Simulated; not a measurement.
## AlMo4S8: Coordination and ³³S quadrupole coupling

Cell: a computed structure from the Materials Project (it need not be an observed phase).

```cif
data_AlMo4S8
_symmetry_space_group_name_H-M 'F-43m'
_symmetry_Int_Tables_number 216
_cell_length_a 9.8125
_cell_length_b 9.8125
_cell_length_c 9.8125
_cell_angle_alpha 90.000
_cell_angle_beta 90.000
_cell_angle_gamma 90.000
loop_
_atom_site_label
_atom_site_type_symbol
_atom_site_symmetry_multiplicity
_atom_site_Wyckoff_symbol
_atom_site_fract_x
_atom_site_fract_y
_atom_site_fract_z
Al Al 4 a 0.0000 0.0000 0.0000
Mo Mo 16 e 0.6024 0.3976 0.3976
S6 S 16 e 0.3655 0.6345 0.1345
S9 S 16 e 0.6335 0.6335 0.3665
```

One atom of each set is listed; the run and its k-mesh use a cell of 13 atoms with edges of 6.94, 6.94, 6.94 Å.

The numbers come from a DFT calculation (r2SCAN, plane waves and PAW, scalar-relativistic, 500 eV cutoff, Γ-centred 6×6×6 k-points, Fermi–Dirac smearing 0.05 eV).

Q(³³S) = -69.40 mb.

**Question.** Order the S environments from the weakest to the strongest quadrupole coupling.
A. S6: 1 Al at 2.29 Å, 3 Mo at 2.62 Å
B. S9: 3 Mo at 2.35 Å

**Answer.** A (4.67 MHz, η = 0.00), B (6.93 MHz, η = 0.00).

An axis of threefold or higher order runs through S6 and S9, so V_zz lies along it and η is zero.

The largest force is 0.4 eV/Å, so the atoms aren't at the calculated equilibrium and relaxing them would move these values. With no gap above 0.1 eV, as in a metal, the gradients can converge slowly in k. Without spin–orbit coupling (the program notes it for Mo) the gradients can shift by some per cent, and by up to a factor of two, as the program warns.

Time and hardware: the run behind this (13 atoms in its input) needed 56 s (wall time) on one thread of Intel Xeon Platinum 8259CL (Skylake/Cascade Lake). The command was `dft run input.yaml --threads 1 --pin off --max-ram 2560MiB --backend cpu --events-out ev --progress --plain --runs-dir out`. The host was shared, and the program was a development build.
